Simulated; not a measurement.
## InAg3 under changes of volume

One of the cells (17.791 Å³/atom); the others are scaled copies at fixed shape and fractional positions:

```
In Ag
1.0
     4.14400    0.00000    0.00000
     0.00000    4.14400    0.00000
     0.00000    0.00000    4.14400
In Ag
1 3
Direct
  0.00000 0.00000 0.00000
  0.50000 0.50000 0.00000
  0.50000 0.00000 0.50000
  0.00000 0.50000 0.50000
```

```yaml
Program: an electronic-structure code
Functional: r2SCAN
Potentials_or_basis: built-in PAW
Cutoff: "500 eV (not typed: the program's choice for these potentials)"
k_mesh: 7 × 7 × 7
Occupations: fermi-dirac, width 0.05 eV
Spin: no spin polarisation
```

```csv
volume (Å³/atom),energy over the lowest point (meV/atom),pressure (GPa)
16.723,?,?
17.079,28.23,8.0
17.435,13.45,5.3
17.791,4.28,3.0
18.147,0.00,0.9
18.503,0.01,-0.9
18.858,3.77,-2.4
```

What does the run at 16.723 Å³/atom give?

Energy over the lowest point 49.36 meV/atom; pressure 11.1 GPa.

Worked out: A Birch-Murnaghan fit of order 3 (a polynomial in V^(-2/3)) to the other rows has its minimum at 18.32 Å³/atom with B0 = V·E''(V) = 93 GPa and B' = 5.9. It gives 49.39 meV/atom at 16.723 Å³/atom, against the run's 49.36, and -dE/dV = 11.1 GPa, against 11.1.

Energies are extrapolated to zero smearing.

Caveats: the PAW data sets come from PBE, with cores solved anew for the run's functional, which leaves a small shift of forces and pressure.

Timing: 7 timed runs behind this (r2SCAN single point; inputs of 4 atoms) took 3.2 to 4.6 s of wall time each (median 3.4 s), on 2 threads of AMD EPYC 7R13 (Zen 3). Launch command: `dft run input.yaml --threads 2 --pin off --max-ram 5632MiB --backend cpu --events-out ev --progress --plain --runs-dir out`. The hosts were shared, and the program was a development build.
